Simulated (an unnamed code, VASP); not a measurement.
## One calculation of TlCl, two programs

```xyz
2
Lattice="0.0000 2.7347 2.7347 2.7347 0.0000 2.7347 2.7347 2.7347 0.0000" Properties=species:S:1:pos:R:3 pbc="T T T"
Tl    0.0000    0.0000    0.0000
Cl    2.7347    2.7347    2.7347
```

Alike in both runs: functional PBE; dispersion D3(BJ); k mesh 8 × 8 × 8; no spin polarisation.

The unnamed code relaxed the structure, and its values are those at the end. VASP's run is a single point on that final structure, the one shown.

```csv
,VASP,unnamed code
version,VASP 6.6.1,unnamed code
potentials or method,"VASP PAW PBE potentials, release 64 (Tl_d, Cl)","scalar-relativistic, plane waves, PAW"
plane-wave cutoff (eV),520,420
occupations,"gaussian, width 0.01 eV",fixed
valence electrons in the cell,20,20
```

|  | VASP | unnamed code | unnamed code less VASP |
| --- | --- | --- | --- |
| gap on the k mesh at the Fermi level (eV) | 0.36 | 0.38 | +0.020 |
| least direct gap on the mesh (eV) | 0.36 | 0.38 | +0.020 |

Caveats: spin-orbit coupling is left out, which as a rule narrows the gap of such compounds by several tenths of an eV. A k mesh can miss the band edges. PBE gaps usually lie below the measured ones, often by a third to a half.
